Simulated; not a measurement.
A surface is cut from this relaxed crystal of ScAl3:

```cif
data_structure
_symmetry_space_group_name_H-M 'P 1'
_symmetry_Int_Tables_number 1
_cell_length_a 4.1053
_cell_length_b 4.1053
_cell_length_c 4.1053
_cell_angle_alpha 90.000
_cell_angle_beta 90.000
_cell_angle_gamma 90.000
_cell_volume 69.19
loop_
_atom_site_label
_atom_site_type_symbol
_atom_site_fract_x
_atom_site_fract_y
_atom_site_fract_z
_atom_site_occupancy
Sc1 Sc 0.00000 0.00000 0.00000 1
Al1 Al 0.50000 0.00000 0.50000 1
Al2 Al 0.00000 0.50000 0.50000 1
Al3 Al 0.50000 0.50000 0.00000 1
```

Miller indices refer to the conventional cell of Pm-3m (No. 221), a = 4.105 Å, b = 4.105 Å, c = 4.105 Å, α = 90.00°, β = 90.00°, γ = 90.00°.

The (100) slab of 6 planes, 10.3 Å thick with 15 Å of vacuum as cut; outer planes ScAl (top) and Al (bottom).

All numbers below come from DFT PBE, scalar-relativistic, plane waves, PAW. Cutoff 420 eV; k points 9×9×1 on the computed 12-atom cell (Γ-centred); Gaussian smearing, width 0.10 eV; no spin polarisation. A dipole correction removes the field between periodic images along c.

With the atoms at the bulk's places:

```yaml
Surface_energy_mean_of_both_faces: 1.34 J/m²
Work_function: 3.77 eV (top), 4.32 eV (bottom)
Dipole_of_the_slab_along_+c_per_cell: 0.05 e·Å
```

Problem. What changes when all atoms relax within this surface cell and its symmetry?

Solution. The energy falls by 0.014 J/m² a face, and the largest move is 0.06 Å.

```
Surface energy (mean of both faces)   : 1.33 J/m²
Work function                         : 3.71 eV (top), 4.30 eV (bottom)
Dipole of the slab along +c, per cell : 0.06 e·Å
```

| plane (bottom to top) | atoms | spacing to next, bulk (Å) | relaxed (Å) | change (%) | rumpling (Å) |
| --- | --- | --- | --- | --- | --- |
| 1 | Al2 | 2.053 | 2.094 | +2.0 | 0.000 |
| 2 | ScAl | 2.053 | 2.070 | +0.8 | 0.048 |
| 3 | Al2 | 2.053 | 2.066 | +0.7 | 0.000 |
| 4 | ScAl | 2.053 | 2.087 | +1.7 | 0.007 |
| 5 | Al2 | 2.053 | 2.007 | -2.2 | 0.000 |
| 6 | ScAl |  |  |  | 0.084 |

Wall time of the runs, where recorded: PBE cell relaxation (4 atoms), 10 s on 4 threads; PBE single point (2 runs, 4 to 12 atoms), 1.1 to 42 s each on one thread; PBE relaxation (12 atoms), 2.6 min on one thread. They ran on various AMD EPYC, Arm Neoverse and Intel Xeon processors. Launch command of the longest: `dft run input.yaml --threads 1 --pin off --max-ram 2560MiB --backend cpu --events-out ev --progress --plain --runs-dir out`. Each time covers all that its run computed. The hosts were shared with other jobs. The program was a development build.
